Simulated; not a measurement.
# YbMn2As2: relaxation

The input file (plane waves):

```yaml
crystal:
  lattice:
    - [4.17063958, 0.0, 0.0]
    - [-2.08531979, 3.61187651, 0.0]
    - [0.0, 0.0, 6.87277189]
  atoms:
    - { symbol: As, position: [0.3333, 0.6667, 0.26] }
    - { symbol: As, position: [0.6667, 0.3333, 0.74] }
    - { symbol: Mn, position: [0.3333, 0.6667, 0.62], spin: 4.5 }
    - { symbol: Mn, position: [0.6667, 0.3333, 0.38], spin: -4.5 }
    - { symbol: Yb, position: [0.0, 0.0, 0.0], spin: 1.0 }
kpoints:
  mp_grid: { grid: [7, 7, 4], shift: [0, 0, 0] }
magnetization:
  spin_polarized: true
scf:
  occupations: { method: methfessel_paxton, width: 0.0956 }
  lower_state_search: "off"
hamiltonian:
  pseudopotentials: { kind: paw }
  xc: pbe
basis:
  ecutwfc: 420
  fft_grid_basis: typed
relax:
  max_steps: 40
  f_tol: 0.03
output:
  forces: true
  stress: true
  eigenvalues: true
  bader: true
  populations: true
  elf: true
  write_potential: true
  volumetric_format: npy
  dos:
    e_range: [-12, 8]
    de: 0.05
    projected: { site_lists: { As: [As], Mn: [Mn], Yb: [Yb] } }
  write_density: true
checkpoint:
  read: saved_state
```

Launch command:

```bash
dft run input.yaml --threads 2 --pin off --max-ram 4096MiB --backend cpu --events-out ev --progress --plain --runs-dir out
```

Origin of the cell: a database entry, scaled a little.

The saved state is a converged single point of the same cell, with its larger moments on Mn3 up, Mn4 down.

Steps:

```tsv
step	ΔF (meV/atom)	max force component (eV/Å)	SCF iterations	step was
1	0.0	0.124	23	accepted
2	-0.5	0.050	12	accepted
3	-0.6	0.025	15	accepted
```

Before:

Space group P-3m1 (No. 164); the run's cell has a = 4.171 Å, b = 4.171 Å, c = 6.873 Å, α = 90.00°, β = 90.00°, γ = 120.00°. Shortest distances: As–Mn 2.47 Å, Mn–Mn 2.92 Å, As–Yb 3.00 Å, Mn–Yb 3.55 Å.

After:

Space group P-3m1 (No. 164); the run's cell has a = 4.171 Å, b = 4.171 Å, c = 6.873 Å, α = 90.00°, β = 90.00°, γ = 120.00°. Shortest distances: As–Mn 2.46 Å, Mn–Mn 2.89 Å, As–Yb 2.99 Å, Mn–Yb 3.57 Å.

```xyz
5
Lattice="4.1706 0.0000 0.0000 -2.0853 3.6119 0.0000 0.0000 0.0000 6.8728" Properties=species:S:1:pos:R:3 pbc="T T T"
As    0.0000    2.4079    1.7783
As    2.0853    1.2040    5.0948
Mn    0.0000    2.4079    4.2380
Mn    2.0853    1.2040    2.6335
Yb    0.0000    0.0000    0.0009
```

| Property | Result |
| --- | --- |
| Free energy lowered by | 0.6 meV/atom |
| Final pressure | -2.14 GPa |
| Relaxation steps listed | 3 |
| Site moments at the end (small spheres, which read low) | Mn3 +3.5, Mn4 -3.5 μB |
| Total moment | 0.03 μB |

Caveats: f shells without a U or exact exchange are poorly placed; no spin-orbit coupling, though heavy elements are present; the SCF threshold is looser than advised for a stress; the relaxation held the start's symmetry, so the end may be a saddle point.

Time: 2 min on 2 threads of Intel(R) Xeon(R) 6975P-C (Granite Rapids), with other jobs on the host, peak memory 0.85 GiB, from a saved density.
